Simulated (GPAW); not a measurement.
# GaN (F-43m) in GPAW: settings compared

The runs below take GaN through single point, with PBE0-1/3, PBE.

All numbers are computed with GPAW 26.7.0; they aren't measurements. Logs are shortened: lines on timing, memory, paths and dates and some standing lists are left out, and cuts for length are marked. The log counts tension as positive stress, the text compression.

### Step 1. Starting point

The structure is cubic, space group F-43m (No. 216). Conventional cell: a = 4.507 Å, b = 4.507 Å, c = 4.507 Å, α = 90.00°, β = 90.00°, γ = 90.00°. Ga (site symmetry -43m) has 4 N at 1.95 Å as nearest neighbours. N (site symmetry -43m) has 4 Ga at 1.95 Å as nearest neighbours.

The cell is a database's computed one.

### Step 2. Single point, PBE0-1/3

File run.py:

```python
from ase.dft.bandgap import bandgap
from ase.io import read, write
from gpaw import GPAW, PW

atoms = read('GaN.cif')

calc = GPAW(mode=PW(600),
            xc={'name': 'HYB_GGA_XC_PBE0_13', 'fraction': 0.3333333333333333, 'omega': 0.0, 'backend': 'pw'},
            kpts={'size': (5, 5, 5), 'gamma': True},
            occupations={'name': 'fermi-dirac', 'width': 0.05},
            nbands=9,
            convergence={'density': 1e-05, 'energy': 1e-05},
            maxiter=60,
            txt='gpaw.txt')
atoms.calc = calc
energy = atoms.get_potential_energy()
calc.write('gs.gpw')
write('result.traj', atoms)
print(f'Energy: {energy:.6f} eV')
print('Fermi level:', round(calc.get_fermi_level(), 4), 'eV')
print(f'Gap: {bandgap(calc)[0]:.4f} eV, direct: {bandgap(calc, direct=True)[0]:.4f} eV')
```

File GaN.cif:

```cif
data_GaN
_cell_length_a 3.18693112
_cell_length_b 3.18693112
_cell_length_c 3.18693112
_cell_angle_alpha 60.00000000
_cell_angle_beta 60.00000000
_cell_angle_gamma 60.00000000
_space_group_name_H-M_alt 'P1'
_space_group_name_Hall 'P 1'
_space_group_IT_number 1
loop_
_space_group_symop_operation_xyz
'x,y,z'
loop_
_atom_site_label
_atom_site_type_symbol
_atom_site_symmetry_multiplicity
_atom_site_Wyckoff_symbol
_atom_site_fract_x
_atom_site_fract_y
_atom_site_fract_z
_atom_site_occupancy
Ga1 Ga 1 a 0.0000000000 0.0000000000 0.0000000000 1
N1 N 1 a 0.2500000000 0.2500000000 0.2500000000 1
```

Potentials or basis: GPAW PAW data sets (gpaw-data 1.2.1), pw.

Launch:

```console
$ OMP_NUM_THREADS=1 python run.py
```

gpaw.txt:

```text
__  _  _
 | _ |_)|_||  |
 |__||  | ||/\| - 26.7.0

Input parameters:
  mode=PW(ecut=600.0),
  convergence={'density': 1e-05, 'energy': 1e-05},
  kpts=MonkhorstPack(size=(5, 5, 5), gamma=True),
  maxiter=60,
  nbands=9,
  occupations=Occupations(name='fermi-dirac', width=0.05),
  xc=XC(name='HYB_GGA_XC_PBE0_13', fraction=0.3333333333333333, omega=0.0, backend='pw')

Diagonalizing LCAO Hamiltonian
Converting LCAO to pw mode

            N
       Ga

Atoms  # Å, Bohr magnetons
|   | symbol |        x |        y |        z |    initial magnetic moments |
|---|--------|----------|----------|----------|-----------------------------|
| 0 |     Ga | 0.000000 | 0.000000 | 0.000000 | ( 0.0000,  0.0000,  0.0000) |
| 1 |      N | 1.593466 | 0.919988 | 0.650530 | ( 0.0000,  0.0000,  0.0000) |

Unit cell  # Å
| periodic |        x |        y |        z |  lengths |    angles |
|----------|----------|----------|----------|----------|-----------|
|      yes | 3.186931 | 0.000000 | 0.000000 | 3.186931 | 60.000000 |
|      yes | 1.593466 | 2.759963 | 0.000000 | 3.186931 | 60.000000 |
|      yes | 1.593466 | 0.919988 | 2.602118 | 3.186931 | 60.000000 |

Number of symmetries: 24
Symmetry operations  # r_c * U_cc + t_c -> r_c
|    | kind |            matrix            |
|----|------|------------------------------|
|  0 |  E   |  1, 0, 0,  0, 1, 0,  0, 0, 1 |
|  1 |  σ   |  1, 0, 0,  0, 0, 1,  0, 1, 0 |
|  2 |  σ   |  1, 0,-1,  0, 1,-1,  0, 0,-1 |
|  3 |  C3  |  1, 0,-1,  0, 0,-1,  0, 1,-1 |
|  4 |  C3  |  1,-1, 0,  0,-1, 1,  0,-1, 0 |
|  5 |  σ   |  1,-1, 0,  0,-1, 0,  0,-1, 1 |
|  6 |  σ   |  0, 1, 0,  1, 0, 0,  0, 0, 1 |
|  7 |  C3  |  0, 1, 0,  0, 0, 1,  1, 0, 0 |
|  8 |  C2  |  0, 1,-1,  1, 0,-1,  0, 0,-1 |
|  9 |  S4  |  0, 1,-1,  0, 0,-1,  1, 0,-1 |
| 10 |  C3  |  0, 0, 1,  1, 0, 0,  0, 1, 0 |
| 11 |  σ   |  0, 0, 1,  0, 1, 0,  1, 0, 0 |
| 12 |  S4  |  0, 0,-1,  1, 0,-1,  0, 1,-1 |
| 13 |  C3  |  0, 0,-1,  0, 1,-1,  1, 0,-1 |
| 14 |  S4  |  0,-1, 1,  1,-1, 0,  0,-1, 0 |
| 15 |  C2  |  0,-1, 1,  0,-1, 0,  1,-1, 0 |
| 16 |  C3  |  0,-1, 0,  1,-1, 0,  0,-1, 1 |
| 17 |  S4  |  0,-1, 0,  0,-1, 1,  1,-1, 0 |
| 18 |  S4  | -1, 1, 0, -1, 0, 1, -1, 0, 0 |
| 19 |  C3  | -1, 1, 0, -1, 0, 0, -1, 0, 1 |
| 20 |  C3  | -1, 0, 1, -1, 1, 0, -1, 0, 0 |
| 21 |  S4  | -1, 0, 1, -1, 0, 0, -1, 1, 0 |
| 22 |  σ   | -1, 0, 0, -1, 1, 0, -1, 0, 1 |
| 23 |  C2  | -1, 0, 0, -1, 0, 1, -1, 1, 0 |

BZ-sampling:
  Number of BZ points: 125
  Number of IBZ points: 10

  Monkhorst-Pack size: [5, 5, 5]
  Monkhorst-Pack shift: [0, 0, 0]

K-points  # in reciprocal-cell coordinates
|   |                                coordinates |     weight |
|---|--------------------------------------------|------------|
| 0 | (  0.00000000,   0.00000000,   0.00000000) | 0.00800000 |
| 1 | (  0.20000000,   0.20000000,   0.00000000) | 0.04800000 |
| 2 | (  0.20000000,   0.20000000,   0.20000000) | 0.06400000 |
| 3 | (  0.40000000,   0.20000000,  -0.20000000) | 0.19200000 |
| 4 | (  0.40000000,   0.20000000,   0.20000000) | 0.09600000 |
| 5 | (  0.40000000,   0.40000000,  -0.40000000) | 0.19200000 |
| 6 | (  0.40000000,   0.40000000,  -0.20000000) | 0.09600000 |
| 7 | (  0.40000000,   0.40000000,   0.00000000) | 0.04800000 |
| 8 | (  0.40000000,   0.40000000,   0.20000000) | 0.19200000 |
| 9 | (  0.40000000,   0.40000000,   0.40000000) | 0.06400000 |

Plane wave coefficients: 785
Cutoff: 600.0 eV

Spin-components: 1 (collinear spins)
Bands:           9
Projectors:      10
Spin-degeneracy: 2
Datatype:        complex128

Parallelization:
  kpt:    1
  domain: 1
  band:   1

Density:
  Valence electrons: 8.0
  Components: 1
  Grid points: [20 20 20]
  Charge: 0.0  # |e|

Potential:
  Grid points: [20 20 20]

species:
  Ga:
    name:    Gallium
    Z:       31.0
    valence: 3
    core:    28
    charge:  0.0  # [|e|]
    compensation charges:
      type: gauss
      rc: 0.37  # [Å]
      lmax: 2
    cutoffs:
      filter: 2.06  # [Å]
      core: 4.17  # [Å]
    projectors
    | kind |    occ | energy [eV] | rcut [Å] |
    |------|--------|-------------|----------|
    |   4s |  2.000 |      -8.945 |    1.164 |
    |   4p |  1.000 |      -2.580 |    1.164 |
    |    s |        |      18.266 |    1.164 |
    |    p |        |      24.631 |    1.164 |
    |    d |        |       0.000 |    1.164 |

    Using partial waves for Ga as LCAO basis

  N:
    name:    Nitrogen
    Z:       7.0
    valence: 5
    core:    2
    charge:  0.0  # [|e|]
    compensation charges:
      type: gauss
      rc: 0.18  # [Å]
      lmax: 2
    cutoffs:
      filter: 1.11  # [Å]
      core: 0.96  # [Å]
    projectors
    | kind |    occ | energy [eV] | rcut [Å] |
    |------|--------|-------------|----------|
    |   2s |  2.000 |     -18.583 |    0.603 |
    |   2p |  3.000 |      -7.089 |    0.529 |
    |    s |        |       8.629 |    0.603 |
    |    p |        |      20.123 |    0.529 |
    |    d |        |       0.000 |    0.577 |

    Using partial waves for N as LCAO basis

Reference energy: -54366.393033  # eV

eigensolver:
  PPCG
  Converge bands: occupied
  niter=2

density mixing:
  MSR1-Mixer
  Pratt-step length: 0.05
  Maximum mixing coefficient: 0.75
  Old densities: 10
  SVD Regularization: 0.005
  Good broyden scale: 1.0
  Trust region scale: 1.0
  Backstep threshold: 4.0
  History deletion threshold: 6.0
  Fourier metric: weight=20.0, sigma=0.015

occupation numbers:
  Fermi-Dirac:
    width: 0.0500  # eV

poisson solver:
  ecut: 4800.0  # eV

xc functional:
  name: HYB_GGA_XC_PBE0_13 with 2 nearest neighbor stencil

convergence criteria:
- Maximum integral of absolute [dens]ity change: 1e-05 electrons / valence electron
- Maximum [total energy] change in last 3 cyles: 1e-05 eV / valence electron
- Maximum integral of absolute [eigenst]ate change: 4e-08 eV^2 / valence electron
maximum number of iterations: 60

IBZ(<points: 10, symmetries: 24>)
Occupied bands: 4
SCF iterations
|iter     | |      energy | eigst |  dens |
|---------|-|-------------|-------|-------|
|iter:   1| | -751.251646 | -0.22 |       |
|iter:   2| |  -13.974671 | -0.23 | -0.43 |
|iter:   3| |  -12.594734 | -0.64 | -0.53 |
|iter:   4| |  -12.579187 | -0.64 | -0.81 |
|iter:   5| |  -12.777854 | -2.12 | -1.33 |
|iter:   6| |  -12.688587 | -1.21 | -1.31 |
|iter:   7| |  -12.702010 | -2.71 | -1.46 |
|iter:   8| |  -12.689796 | -1.78 | -1.59 |
|iter:   9| |  -12.689935 | -4.15 | -1.75 |
|iter:  10| |  -12.680481 | -2.93 | -1.80 |
|iter:  11| |  -12.680708 | -3.24 | -2.23 |
|iter:  12| |  -12.681178 | -4.89 | -3.16 |
|iter:  13| |  -12.681198 | -5.16 | -3.31 |
|iter:  14| |  -12.681194c| -7.48c| -3.36 |
|iter:  15| |  -12.681189c| -5.89 | -3.47 |
|iter:  16| |  -12.681191c| -6.68 | -4.47 |
|iter:  17| |  -12.681191c| -8.86c| -4.23 |
|iter:  18| |  -12.681191c| -7.57c| -4.36 |
|iter:  19| |  -12.681191c| -8.49c| -5.65c|

Converged in 19 steps
Energy contributions relative to reference atoms: (reference = -54366.393033)

Energy contributions:
  Kinetic:          25.010582
  Coulomb:         -20.798064
  Zero:             -0.017927
  External:          0.000000
  Xc:              717.395710
  Entropy:          -0.000000
  Spinorbit:         0.000000
  Hybrid_Xc_Cc:      -701.329171
  Hybrid_Xc_Vc:        -5.630888
  Hybrid_Xc_Vv:       -27.311433
  ----------------------------
  Free energy:     -12.681191
  Extrapolated:    -12.681191

dipole moment: (-17.594501, -10.158190, -7.182925)  # |e|*Ang

Fermi level: 6.438
Eigenvalues  # (at kpt = [0.000, 0.000, 0.000])
| band index |      eig [eV] | occ [0-2] |
|------------|---------------|-----------|
|          0 |       -13.170 |     2.000 |
|          1 |         4.792 |     2.000 |
|          2 |         4.792 |     2.000 |
|          3 |         4.792 |     2.000 |
|          4 |         9.209 |     0.000 |
|          5 |        18.216 |     0.000 |
|          6 |        18.216 |     0.000 |
|          7 |        18.216 |     0.000 |
|          8 |        25.786 |     0.000 |

Gap: 4.417 eV
Transition (v -> c):
  (s=0, k=0, n=3, [0.00, 0.00, 0.00]) -> (s=0, k=0, n=4, [0.00, 0.00, 0.00])
No difference between direct/indirect transitions
# Writing to gs.gpw (mode='')
```

It took 25 min on 1 thread of Arm Neoverse V1, shared host; peak memory 0.26 GiB.

Results:

- Free energy: -12.6812 eV
- Band gap on the k mesh: 4.42 eV, direct

Caveat: the k mesh is coarse (spacing up to 0.48 Å⁻¹), so the values aren't converged, least of all with exact exchange; the PAW data sets were made with another functional, which shifts forces and pressure a little.

### Step 3. Single point, PBE

File run.py:

```python
from ase.dft.bandgap import bandgap
from ase.io import write
from ase.spacegroup import crystal
from ase.units import GPa
from gpaw import GPAW, PW

# Ga 4a
# N 4d
atoms = crystal(['Ga', 'N'],
                basis=[[0.0, 0.0, 0.0],
                       [0.25, 0.25, 0.75]],
                spacegroup=216, setting=1,  # F-43m
                cellpar=[4.50700122, 4.50700122, 4.50700122, 90.0, 90.0, 90.0],
                primitive_cell=True)

calc = GPAW(mode=PW(300),
            xc='PBE',
            kpts={'size': (10, 10, 10), 'gamma': True},
            occupations={'name': 'fermi-dirac', 'width': 0.05},
            nbands=11,
            convergence={'density': 1e-05, 'energy': 1e-05},
            maxiter=50,
            txt='gpaw.txt')
atoms.calc = calc
energy = atoms.get_potential_energy()
forces = atoms.get_forces()
stress = atoms.get_stress()
calc.write('gs.gpw')
write('result.traj', atoms)
print(f'Energy: {energy:.6f} eV')
print('Forces (eV/A):')
print(forces.round(4))
print('Stress (GPa):', (stress / GPa).round(3))
print('Fermi level:', round(calc.get_fermi_level(), 4), 'eV')
print(f'Gap: {bandgap(calc)[0]:.4f} eV, direct: {bandgap(calc, direct=True)[0]:.4f} eV')
```

Potentials or basis: GPAW PAW data sets (gpaw-data 1.2.1), pw.

Launch:

```console
$ OMP_NUM_THREADS=1 python run.py
```

It took 5.5 s on 1 thread of Arm Neoverse V1, shared host; peak memory 0.12 GiB.

These settings aren't checked as converged: the numbers below hold their error.

Results:

* Free energy: -6.8616 eV
* Pressure: -48.7 GPa
* Band gap on the k mesh: 0.98 eV, indirect (least direct gap 0.98 eV)

Caveat: the cutoff is short for stress and forces, so pressures can be off by a GPa or more; the pressure on the cell as given is tens of GPa.
